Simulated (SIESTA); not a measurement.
Runs of SIESTA 5.4.2 on ZrSiO4 (Zircon). It takes space group I4_1/amd (No. 141, tetragonal). The conventional cell has a = 6.607 Å, b = 6.607 Å, c = 5.982 Å, α = 90.00°, β = 90.00°, γ = 90.00°. Zr (site symmetry -4m2) has 8 O at 2.13 to 2.27 Å as nearest neighbours. Si (site symmetry -4m2) is surrounded by 4 O at 1.62 Å. O (site symmetry m) has 1 Si at 1.62 Å as nearest neighbours. 

```tsv
task	level	potentials or basis	cell	k mesh	broadening (eV)	window to (eV)	optical mesh offset	mixed quantity	SCF cap	energy shift	other keys	gap on the mesh (eV)	pressure (GPa)	largest force (eV/Å)
atomic charges	PBEGcGxLO	unnamed-code NC with PseudoDojo 0.4 standard (PBE files), DZP (energy shift 0.01 Ry)	as given	6 × 6 × 6	-	-	-	-	-	0.01 Ry	-	4.33	(b)	0.92
optical spectrum	SVWN5	PseudoDojo 0.4 standard (LDA files), DZP (energy shift 0.002 Ry)	atoms moved at random, drawn with an rms of 0.02 Å	4 × 4 × 4	0.2 eV	40 eV	true	-	-	0.002 Ry	-	4.36	-1.5	1.36
band structure	OLYP	SG15 1.2 (PBE files) or PseudoDojo by element, DZDP (energy shift 0.002 Ry)	cell strained at random at fixed volume	6 × 6 × 6	-	-	-	charge	60	0.002 Ry	mix = charge; max_scf = 60	4.59	9.9	0.84
optical spectrum	AM05	PseudoDojo 0.4 standard (PBEsol files), DZDP (energy shift 0.02 Ry)	atoms moved at random, drawn with an rms of 0.02 Å	5 × 5 × 5, shifted	0.3 eV	40 eV	true	-	-	0.02 Ry	kshift = 0.5; k = 5 × 5 × 5	4.38	0.2	1.80
optical spectrum	RPBE	SPMS 1.0 (PBE files) or PseudoDojo by element, DZP (energy shift 0.01 Ry)	as given	4 × 4 × 4	0.2 eV	30 eV	true	-	-	0.01 Ry	-	(a)	12.3	0.57
```

Alike in all rows: no spin polarisation; smearing fermi-dirac 0.05 eV; grid cutoff 800 Ry.

Task: Fill in the values left out.

Result: (a) 4.48; (b) 4.4.

Caveats: semicore shells carry a single zeta, which can move pressures by several GPa and volumes by a few percent; the basis of atomic orbitals isn't converged, which shifts pressures, moduli and gaps; the potentials were made for another functional, which shifts forces and pressure (some runs); the basis holds too few empty states to meet the f-sum rule, so the spectrum is short of weight at high energy (some runs); spectra need much finer meshes, so this one isn't converged (some runs); independent-particle spectra lack excitons (some runs).

A k mesh can miss the band edges, and the runs leave out spin-orbit coupling on Zr.

Runs at the PBE level aren't shown here.

Run times: 5 timed runs behind this (inputs of 12 atoms) took 1.9 to 14 min of wall time each (median 3.6 min), on one thread of Arm Neoverse V1. For example: OLYP band structure, 14 min. Launch command of the longest: `siesta < ZrSiO4.fdf > ZrSiO4.out 2>&1`. The hosts were shared, so the times are rough.
